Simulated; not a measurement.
The cell is COD entry 1538178, as deposited and not checked against the literature; nothing was relaxed. The listed cell was then made from it by scaling, straining or moving an atom.

LuTe: DFT, PBEsol, all-electron LAPW, scalar-relativistic. What sets it apart from a plain run of this crystal: volume scaled by 1.02.

Command: `dft run input.yaml --threads 1 --pin off --max-ram 3072MiB --backend cpu --events-out ev --progress --plain --runs-dir out` The run took 29 s on 1 thread of Arm Neoverse V2, with other jobs on the host, peak memory 0.46 GiB.

```yaml
crystal:
  lattice:
    - [0.0, 3.0002389858, 3.0002389858]
    - [3.0002389858, 0.0, 3.0002389858]
    - [3.0002389858, 3.0002389858, 0.0]
  atoms:
    - { symbol: Lu, position: [0.0, 0.0, 0.0] }
    - { symbol: Te, position: [0.5, 0.5, 0.5] }
kpoints:
  mp_grid: { grid: [12, 12, 12] }
  band_path:
    path:
      - [0.0, 0.0, 0.0]
      - [0.5, 0.0, 0.5]
      - [0.625, 0.25, 0.625]
      - [0.375, 0.375, 0.75]
      - [0.0, 0.0, 0.0]
      - [0.5, 0.5, 0.5]
      - [0.5, 0.25, 0.75]
      - [0.5, 0.0, 0.5]
    npoints: 5
scf:
  occupations: { method: fermi_dirac, width: 0.03 }
hamiltonian:
  xc: pbesol
  pseudopotentials: { kind: all_electron, lapw: { basis_error: 0.001 } }
output:
  forces: true
  stress: true
  eigenvalues: true
```

Output (standing set-up lines are left out):

```
LAPW: plane waves up to 7.697 Å⁻¹, error target 1.0e-3 eV per atom; small_component_spin mean_spin; Te in spheres of 1.452 Å, 24 of its electrons in bands, Dirac shells []; Lu in spheres of 1.548 Å, 35 of its electrons in bands, Dirac shells []
Crystal: 2 atoms, lattice volume = 54.013 Å³
Basis set: ecut = 225.7422753760844 eV, 411 PW (Γ), exchange–correlation at level 2
iter 1 solved again at ethr=3.20e-4 eV; its pass at ethr=1.00e-1 eV (dr2=1.89e-1 eV) is discarded
SCF iter   1: F=—  HF=-580930.373442 eV  |F-HF|=—  |Δ(HF+E_count)|=         —  Δρ=1.32e-2  dr2=1.89e-1  ethr=3.20e-4  ⟨swp⟩=2.9  Hψ=16461  notcnv=0
preconditioner: auto → Kerker (q_TF=auto, 2.769 Å⁻¹)  [metal: Δε(μ)=0.031 eV  Ē_g=8.834 eV  σ=0.030 eV  W_gap=0.23  n_scr=14 (ndim 8)  ℏωp=24.2 eV  f_vac=0.008  D(μ)=0.58/eV (n_scr^D=0)]
SCF iter   2: F=—  HF=-580930.328397 eV  |F-HF|=—  |Δ(HF+E_count)|=   4.50e-2  Δρ=8.91e-3  dr2=9.27e-2  ethr=3.20e-4  ⟨swp⟩=2.0  Hψ=8210  notcnv=0
SCF iter   3: F=—  HF=-580930.318402 eV  |F-HF|=—  |Δ(HF+E_count)|=   9.99e-3  Δρ=7.54e-3  dr2=7.11e-2  ethr=1.57e-4  ⟨swp⟩=2.0  Hψ=7764  notcnv=0
SCF iter   4: F=—  HF=-580930.299341 eV  |F-HF|=—  |Δ(HF+E_count)|=   1.91e-2  Δρ=3.41e-3  dr2=1.60e-2  ethr=1.21e-4  ⟨swp⟩=2.0  Hψ=7741  notcnv=0
SCF iter   5: F=—  HF=-580930.299116 eV  |F-HF|=—  |Δ(HF+E_count)|=         —  Δρ=1.40e-3  dr2=2.82e-3  ethr=2.71e-5  ⟨swp⟩=2.0  Hψ=7765  notcnv=0
the basis was enlarged: its passes take 45.6 KiB over the memory plan, 1 of 1 planned eigensolver slots
iter 6 solved again at ethr=1.78e-7 eV; its pass at ethr=4.77e-6 eV (dr2=1.05e-4 eV) is discarded
SCF iter   6: F=—  HF=-580930.298004 eV  |F-HF|=—  |Δ(HF+E_count)|=   1.11e-3  Δρ=4.67e-4  dr2=1.05e-4  ethr=1.78e-7  ⟨swp⟩=2.0  Hψ=13086  notcnv=0
SCF iter   7: F=—  HF=-580930.298005 eV  |F-HF|=—  |Δ(HF+E_count)|=   6.40e-7  Δρ=2.11e-4  dr2=3.49e-5  ethr=1.78e-7  ⟨swp⟩=2.0  Hψ=7763  notcnv=0
SCF iter   8: F=—  HF=-580930.298003 eV  |F-HF|=—  |Δ(HF+E_count)|=   1.83e-6  Δρ=5.39e-5  dr2=2.25e-6  ethr=5.91e-8  ⟨swp⟩=2.0  Hψ=7764  notcnv=0
SCF iter   9: F=—  HF=-580930.298002 eV  |F-HF|=—  |Δ(HF+E_count)|=   7.91e-7  Δρ=2.12e-5  dr2=4.52e-7  ethr=3.81e-9  ⟨swp⟩=2.0  Hψ=7763  notcnv=0
SCF iter  10: F=-580930.298002 eV  HF=-580930.298002 eV  |F-HF|=8.85e-9  |Δ(HF+E_count)|=   2.07e-8  Δρ=5.54e-6  dr2=2.57e-8  ethr=7.67e-10  ⟨swp⟩=2.0  Hψ=7764  notcnv=0
SCF 1 converged in 10 iterations: F = -580930.298002 eV  dr2 = 2.57e-8
NSCF: frozen V_eff on 36 k-points
SCF converged after 10 iterations
Free energy (F): -580930.298002 eV
Harris-Foulkes:  -580930.298002 eV  (|F-HF|=8.85e-9)
Internal energy: -580930.296312 eV  (E = F + TS)
E sigma→0 (E₀):  -580930.297157 eV
Entropy (-TS):   -0.001690 eV (-0.845 meV/atom)
Fermi energy:    16.565845 eV
--- Per-component energies (eV) ---
  E_band       = -2696.177884
  E_kinetic    = 634492.879918
  E_xc         = -12801.132403
  E_electrostatic = -1202622.043827  (all electrons and nuclei)
  E_smearing   = -0.001690  (= −TS)
  E_closure    = 0.000000  (closes the sum)
  E_atoms      = -580919.648393  (free atoms, spherical and without spin; not in F)
  Σ components = -580930.298002   (vs F -580930.298002, Δ=0.00e0)
  Basis errors (estimates in eV, not in F): energy 3.3e-4 per atom: plane waves 3.1e-4 (1.7e-4 summed), levels above the bands 3.0e-88, relativity 2.6e-8, radial functions 2.2e-5, core shells 5.1e-7; eigenvalues (radial functions only) 1.6e-6; not estimated: angular momenta, meshes, grids; target (lapw.basis_error) 1.0e-3; muffin-tin radii Te 1.452 Å, Lu 1.548 Å
--- Forces (eV/Å), atoms counted from 1 ---
  atom   1  Lu     0.00000000     0.00000000    -0.00000000
  atom   2  Te     0.00000000    -0.00000000    -0.00000000
  max |Σ_I F_I| component: 1.74e-30 eV/Å
--- Stress (GPa, compression-positive) ---
       -1.743447      -0.000000       0.000000
       -0.000000      -1.743447       0.000000
        0.000000       0.000000      -1.743447
  P = ⅓ Tr σ = -1.7434 GPa (-17.434 kbar)
--- Band table (eV; the first three rows and the last of 72) ---
  k-point 0: bands = ["-171.5597", "-171.5597", "-171.5557", "-171.5557", "-171.5557", "-143.9032", "-94.0101", "-94.0101", "-94.0101", "-40.9671", "-21.4890", "-21.4890", "-21.4595", "-21.4595", "-21.4595", "-11.6527", "-11.6527", "-11.6527", "2.7517", "10.1824", "10.1824", "10.1824", "10.2480", "10.2677", "10.2677", "10.2677", "14.3632", "14.3632", "14.3632", "16.3141", "16.3141", "16.3141", "17.0223", "17.0223", "17.4247", "21.9190"]
  k-point 1: bands = ["-171.5597", "-171.5597", "-171.5557", "-171.5557", "-171.5557", "-143.9032", "-94.0101", "-94.0101", "-94.0101", "-40.9670", "-21.4891", "-21.4891", "-21.4594", "-21.4594", "-21.4594", "-11.6581", "-11.6526", "-11.6526", "2.8207", "10.1791", "10.1856", "10.1856", "10.2490", "10.2662", "10.2662", "10.2678", "13.7131", "14.0795", "14.0795", "16.4471", "16.4514", "16.4514", "17.3816", "17.3816", "17.9934", "22.1874"]
  k-point 2: bands = ["-171.5597", "-171.5597", "-171.5557", "-171.5557", "-171.5557", "-143.9032", "-94.0101", "-94.0101", "-94.0101", "-40.9668", "-21.4894", "-21.4894", "-21.4593", "-21.4591", "-21.4591", "-11.6729", "-11.6525", "-11.6525", "3.0186", "10.1681", "10.1950", "10.1950", "10.2516", "10.2621", "10.2621", "10.2680", "12.5674", "13.5312", "13.5312", "16.5416", "16.7538", "16.7538", "18.2512", "18.2512", "19.2096", "22.7938"]
  k-point 71: bands = ["-171.5597", "-171.5597", "-171.5557", "-171.5557", "-171.5557", "-143.9032", "-94.0101", "-94.0101", "-94.0101", "-40.9652", "-21.4894", "-21.4883", "-21.4585", "-21.4585", "-21.4567", "-11.6977", "-11.6977", "-11.6767", "4.0212", "10.2061", "10.2245", "10.2245", "10.2483", "10.2483", "10.2574", "10.2700", "11.4925", "11.4925", "11.5331", "17.3794", "17.4757", "17.4757", "19.5155", "19.5942", "22.3514", "22.9686"]
```
